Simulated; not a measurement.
The system is CaGe2Pd2.

```
CELL_PARAMETERS angstrom
-2.15458 2.15458 5.05605
2.15458 -2.15458 5.05605
2.15458 2.15458 -5.05605
ATOMIC_POSITIONS crystal
Pd 0.25000 0.75000 0.50000
Pd 0.75000 0.25000 0.50000
Ge 0.62379 0.62379 0.00000
Ge 0.37621 0.37621 0.00000
Ca 0.00000 0.00000 0.00000
```

The cell is a database's computed one.

```yaml
Program: an electronic-structure code
Task: relaxation of cell and atoms
Functional: BLYP
Dispersion: D3(BJ)
Potentials_or_basis: built-in PAW
Cutoff: "420 eV (not typed: the program's choice for these potentials)"
k_mesh: 9 × 9 × 9
Occupations: fermi-dirac, width 0.05 eV
Spin: no spin polarisation
```

At the start: volume 18.78 Å³/atom.

Task: How do energy, volume and symmetry change on relaxing?

Result: It ends after 6 steps and the volume is 18.46 Å³/atom (-1.7 %); space group I4/mmm (No. 139, to 0.05 Å).

Step by step:
```csv
step,energy change (eV),largest force (eV/Å),volume (Å³)
1,0.0000,0.2770,93.89
2,-0.0118,0.1180,92.51
3,-0.0130,0.0028,92.30
4,-0.0132,0.0054,92.31
5,-0.0132,0.0009,92.30
6,-0.0128,0.0010,92.30
```

Final structure:
```cif
data_structure
_symmetry_space_group_name_H-M 'P 1'
_symmetry_Int_Tables_number 1
_cell_length_a 5.8888
_cell_length_b 5.8888
_cell_length_c 5.8888
_cell_angle_alpha 137.451
_cell_angle_beta 137.451
_cell_angle_gamma 61.746
_cell_volume 92.30
loop_
_atom_site_label
_atom_site_type_symbol
_atom_site_fract_x
_atom_site_fract_y
_atom_site_fract_z
_atom_site_occupancy
Pd1 Pd 0.25000 0.75000 0.50000 1
Pd2 Pd 0.75000 0.25000 0.50000 1
Ge1 Ge 0.62081 0.62081 0.00000 1
Ge2 Ge 0.37919 0.37919 0.00000 1
Ca1 Ca 0.00000 0.00000 0.00000 1
```

Caveat: the plane-wave basis is chosen anew once the cell has moved, so the energies of steps on either side of that aren't comparable; the PAW data sets come from PBE, with cores solved anew for the run's functional, which leaves a small shift of forces and pressure.

The BLYP+D3(BJ) cell relaxation behind this (5 atoms in its input) took 14 s of wall time on 2 threads of AMD EPYC 9R45 (Zen 5), with a peak memory of 0.64 GiB. Command: `dft run input.yaml --threads 2 --pin off --max-ram 5632MiB --backend cpu --events-out ev --progress --plain --runs-dir out`. The host was shared, so the time is rough. The program was a development build.
